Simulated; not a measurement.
# A point defect in TaN: As on a N site

Aim: make an As on a N site in a supercell of 16 atoms of TaN, relax it, and find its formation energy, moment and surroundings.

Method: DFT PBE, scalar-relativistic, plane waves, PAW.

4 further runs of the same task are left out: 4 set aside as unsound or not needed.

## Step 1: The structure to begin with

Symmetry: Fm-3m, No. 225, cubic system. The conventional cell has a = 4.417 Å, b = 4.417 Å, c = 4.417 Å, α = 90.00°, β = 90.00°, γ = 90.00°. Ta (site symmetry m-3m) has 6 N at 2.21 Å in its first shell of neighbours. N (site symmetry m-3m) is surrounded by 6 Ta at 2.21 Å.

As a file:

```xyz
2
Lattice="0.0000 2.2086 2.2086 2.2086 0.0000 2.2086 2.2086 2.2086 0.0000" Properties=species:S:1:pos:R:3 pbc="T T T"
Ta    2.2086    2.2086    2.2086
N     0.0000    0.0000    0.0000
```

This cell was relaxed beforehand with the same method: volume 10.77 Å³/atom, gap on the mesh none (metal).

The perfect supercell (rows 0 -2 2; 0 0 2; -2 0 2 in vectors of this cell) was computed beforehand with the same settings: E(σ→0) = -82543.3146 eV for 16 atoms, gap none (metal).

## Step 2: The defect cell

The atom at (0.000, 0.000, 0.500) of the supercell is replaced. The other atoms start on their ideal sites. Its neighbours are 6 Ta at 2.21 Å.

## Step 3: Relaxing the defect

The input, input.yaml:

```yaml
crystal:
  lattice:
    - [0.0, 4.4172695491, -4.4172695491]
    - [4.4172695491, 4.4172695491, 0.0]
    - [4.4172695491, 0.0, -4.4172695491]
  atoms:
    - { symbol: Ta, position: [0.25, 0.75, 0.25] }
    - { symbol: Ta, position: [0.25, 0.25, 0.25] }
    - { symbol: Ta, position: [0.75, 0.75, 0.25] }
    - { symbol: Ta, position: [0.75, 0.25, 0.25] }
    - { symbol: Ta, position: [0.25, 0.75, 0.75] }
    - { symbol: Ta, position: [0.25, 0.25, 0.75] }
    - { symbol: Ta, position: [0.75, 0.75, 0.75] }
    - { symbol: Ta, position: [0.75, 0.25, 0.75] }
    - { symbol: As, position: [0.0, 0.0, 0.5] }
    - { symbol: "N", position: [0.0, 0.5, 0.5] }
    - { symbol: "N", position: [0.5, 0.0, 0.5] }
    - { symbol: "N", position: [0.5, 0.5, 0.5] }
    - { symbol: "N", position: [0.0, 0.0, 1.0] }
    - { symbol: "N", position: [0.0, 0.5, 1.0] }
    - { symbol: "N", position: [0.5, 0.0, 1.0] }
    - { symbol: "N", position: [0.5, 0.5, 1.0] }
basis:
  ecutwfc: 420
  xc_grid: 2
kpoints:
  mp_grid: { grid: [8, 8, 8], shift: [0.0, 0.0, 0.0] }
hamiltonian:
  xc: pbe
scf:
  occupations: { method: gaussian, width: 0.1 }
output:
  forces: true
  stress: false
  eigenvalues: true
relax:
  adjacent_minimum: "off"
  f_tol: 0.025
  max_steps: 45
```

On the command line:

```sh
$ dft run input.yaml --threads 4 --pin off --max-ram 10240MiB --backend cpu --events-out ev --progress --plain --runs-dir out
```

Standard output (excerpt; [...] marks lines left out):

```text
Warning: RAYON_NUM_THREADS=4 ignored (pool sized by the plan → 4); use --threads N
[...]
Pseudopotentials: kind: paw
Pseudopotential: Ta, paw, valence charge 13, recommended cutoff 420 eV (normal), Ta.paw
Pseudopotential: As, paw, valence charge 15, recommended cutoff 420 eV (normal), As.paw
Pseudopotential: N, paw, valence charge 5, recommended cutoff 420 eV (normal), N.paw
Functional definition: PBE
[...]
Crystal: 16 atoms, lattice volume = 172.382 Å³
Basis set: ecut = 420 eV, 3383 PW (Γ), exchange–correlation on 90×90×90 points (8 copies of the dense FFT grid, shifted against one another)
Bands: 93, of which v1, the nominal top of the filled ones, is band 77 counted from 1 (76 counted from 0)
Symmetry: 48 space group operations
Space group: Fm-3m (ITA 225), of the structure as read, at distance tolerance 5.6e-5 Å
k-points: 29 of 512
[...]
SCF iter   1: F=—  HF=-87006.464100 eV  |F-HF|=—  |Δ(HF+E_count)|=         —  Δρ=5.61e-3  dr2=1.27e-1  ethr=1.77e-3  ⟨swp⟩=5.6  Hψ=10251  notcnv=0  defer=1
[...]
relax step   1: F+E_penalty+E_count = -87006.43484277 eV  Δ(F+E_penalty+E_count) = +0.000e0 eV  max|allowed force component| = 5.207e0 eV/Å  Δτ_max = 0.0000 Å  (6 SCF iters, dr2 threshold 1.56e-5 eV, accepted)
[...]
relax step   3: F+E_penalty+E_count = -87009.12828561 eV  Δ(F+E_penalty+E_count) = -1.264e-2 eV  max|allowed force component| = 8.735e-2 eV/Å  Δτ_max = 0.0123 Å  (6 SCF iters, dr2 threshold 1.17e-5 eV, accepted)
[...]
relax step   4: F+E_penalty+E_count = -87009.12883117 eV  Δ(F+E_penalty+E_count) = -5.456e-4 eV  max|allowed force component| = 3.888e-4 eV/Å  Δτ_max = 0.0021 Å  (6 SCF iters, accepted)
SCF converged after 6 iterations
Free energy (F): -87009.128831 eV
[...]
E sigma→0 (E₀):  -87009.109276 eV
Entropy (-TS):   -0.039110 eV (-2.444 meV/atom)
Fermi energy:    22.478296 eV
[...]
```

## Step 4: The log goes on: As on a N site (a), charge +0, atoms relaxed at the host's cell

The log, continued (excerpt; [...] marks lines left out):

```text
[...]
--- Forces (eV/Å), atoms counted from 1 ---
  atom   1  Ta     0.00038880    -0.00000000    -0.00000000
  atom   2  Ta     0.00000000    -0.00038880     0.00000000
  atom   3  Ta    -0.00000000     0.00000000    -0.00000000
  atom   4  Ta    -0.00000000    -0.00000000    -0.00038880
  atom   5  Ta    -0.00000000    -0.00000000     0.00038880
  atom   6  Ta    -0.00000000     0.00000000     0.00000000
  atom   7  Ta    -0.00000000     0.00038880     0.00000000
  atom   8  Ta    -0.00038880    -0.00000000    -0.00000000
[...]
--- Band table (eV; the first three rows and the last of 29) ---
[...]
--- Relaxed structure (4 steps of the walk, 4 accepted, 0 SCFs on fresh bases) ---
  F+E_penalty+E_count = -87009.12883117 eV   max|allowed force component| = 3.888e-4 eV/Å
  atoms:
    - { symbol: Ta, position: [0.267921077232285, 0.7320789227677149, 0.23207892276771494] }
[...]
    - { symbol: Ta, position: [0.26792107723228503, 0.7320789227677148, 0.7679210772322849] }
    - { symbol: Ta, position: [0.24999999999999997, 0.24999999999999994, 0.7499999999999999] }
    - { symbol: Ta, position: [0.7320789227677149, 0.7320789227677148, 0.7679210772322849] }
    - { symbol: Ta, position: [0.7320789227677149, 0.267921077232285, 0.7679210772322849] }
    - { symbol: As, position: [0.0, 0.0, 0.49999999999999994] }
    - { symbol: N, position: [0.0, 0.4999999999999999, 0.49999999999999994] }
    - { symbol: N, position: [0.49999999999999994, 0.0, 0.49999999999999994] }
    - { symbol: N, position: [0.49999999999999994, 0.49999999999999994, 0.49999999999999994] }
    - { symbol: N, position: [0.0, 0.0, 0.9999999999999999] }
    - { symbol: N, position: [5.551115123125783e-17, 0.49999999999999994, 0.9999999999999998] }
    - { symbol: N, position: [0.4999999999999999, 0.0, 0.9999999999999999] }
    - { symbol: N, position: [0.49999999999999994, 0.4999999999999999, 0.9999999999999998] }
```

It took 39 s on 4 threads of Arm Neoverse V2, shared host; peak memory 0.91 GiB.

The steps of the relaxation:

```csv
step,energy from step 1 (eV/cell),largest force component (eV/Å)
1,0.0000,5.2074
2,-2.6808,0.4325
3,-2.6934,0.0873
4,-2.6940,0.0004
```

Step 1 is the start.

The largest move, 0.16 Å, is shared by several atoms, Ta8 among them.

## Step 5: Energies of the defect

| charge | E(defect cell) - E(host) (eV) | formation energy (eV) | moment over the host's (μB) | largest move (Å) | neighbours |
| --- | --- | --- | --- | --- | --- |
| 0 | -4465.795 | 6.33 | 0.00 | 0.16 | 6 Ta at 2.37 Å |

Atoms are taken from and returned to the elements' standard states: N -384.013 eV, As -4856.136 eV an atom at this level.

## Step 6: Outcome

| quantity | value |
| --- | --- |
| formation energy, neutral | 6.33 eV |
| nearest atoms after relaxation, one image of each, neutral | 6 Ta at 2.37 Å |

The neutral defect costs 6.33 eV against the elements. Spin polarisation was off in the neutral run, so a moment could not show there. A cell of 16 sites leaves finite-size errors of tenths of an eV, or more where the defect fills or empties host bands. A distortion of lower symmetry was not tried. Spin-orbit coupling is left out for Ta.
